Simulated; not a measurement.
**TlCl with sulfur replacing Cl: which input changes reach the field gradients?**

Cell: a supercell of TlCl (space group Cmcm) built from a Materials Project structure (computed, not necessarily an observed phase), with all atoms left at the host's positions.

Space group Amm2 (No. 38); a = 9.4341, b = 12.8141, c = 12.2220 Å.

| site | Wyckoff | site symmetry | x | y | z |
| --- | --- | --- | --- | --- | --- |
| Tl1 | 4c | .m. | 0.2500 | 0.5000 | 0.2202 |
| Tl3 | 8f | 1 | 0.2500 | 0.6667 | 0.7202 |
| Tl7 | 2b | mm2 | 0.5000 | 0.5000 | 0.4465 |
| Tl8 | 2a | mm2 | 0.0000 | 0.5000 | 0.4465 |
| Tl9 | 4e | m.. | 0.5000 | 0.6667 | 0.9465 |
| Tl10 | 4d | m.. | 0.0000 | 0.6667 | 0.9465 |
| S | 2b | mm2 | 0.5000 | 0.5000 | 0.6898 |
| Cl14 | 2a | mm2 | 0.0000 | 0.5000 | 0.6898 |
| Cl15 | 4e | m.. | 0.5000 | 0.6667 | 0.1898 |
| Cl16 | 4d | m.. | 0.0000 | 0.6667 | 0.1898 |
| Cl19 | 4c | .m. | 0.2500 | 0.5000 | 0.9768 |
| Cl21 | 8f | 1 | 0.2500 | 0.6667 | 0.4768 |

One atom of each set is listed; the run and its k-mesh use a cell of 24 atoms with edges of 8.85, 12.22, 9.43 Å.

Reference run. Computed with an electronic-structure code: DFT, PBE, plane waves and PAW, scalar-relativistic, 420 eV cutoff, Γ-centred 3×3×2 k-points, Fermi–Dirac smearing 0.01 eV, cell charge -1.

It gives V_zz (10²¹ V/m²) S -0.69 (η 0.92), Tl7 -29.7 (η 0.13), Cl15 -1.02 (η 0.78), among others. Each of these runs changes the input as listed (caps on SCF iterations aside):

A. accuracy: not typed → high; scf.algorithm: not typed → direct_min; scf.n_extra_bands: not typed → 16
B. kpoints.mp_grid.grid: [3, 3, 2] → [2, 2, 1]; scf.mixing.preconditioner: not typed → none

(1) How does each run end, and how far do the gradients move?

## Answers

(1) 

| run | S V_zz (η) | Tl7 V_zz (η) | Cl15 V_zz (η) | largest change of a gradient tensor, all atoms | note |
| --- | --- | --- | --- | --- | --- |
| A | -0.69 (0.92) | -29.7 (0.13) | -1.02 (0.78) | 0.00 | converged |
| B | 0.33 (0.23) | -29.9 (0.09) | -0.99 (0.66) | 1.45 | converged; mesh coarser than the reference's; on S the largest value lies along another axis |

Run B moves them most, on Tl3 (V_zz from -13.55 to -13.33); against its own size the tensor moves most on S among sites above 0.3 (by 0.86, V_zz from -0.69 to 0.33).

In run B the shift comes from kpoints.mp_grid.grid: the other keys steer the path to self-consistency or leave the density as it is.

On the reference run: The defect repeats with the cell of 24 atoms, so it feels its images: sites between two images don't show the values beside a lone defect, and zeros or small values of η there can come from the images' arrangement. Cl and Tl carry a gradient in the pure host already, so the values there aren't the defect's effect alone. A uniform background compensates the cell's charge. Spin–orbit coupling is left out, which by the program's warning shifts gradients at and beside heavy atoms such as Tl by some per cent, and by up to a factor of two. The neighbours have not yet relaxed around the defect (largest force 0.68 eV/Å), so a real crystal will differ.

Run times: 3 timed runs behind this (inputs of 24 atoms) needed 21 s to 4.7 min of wall time each, on one thread of Intel Xeon 6975P-C (Granite Rapids). Launch command: `dft run input.yaml --threads 1 --pin off --max-ram 3072MiB --backend cpu --events-out ev --progress --plain --runs-dir out`. The machines were shared, so the times are rough. The program was a development build.
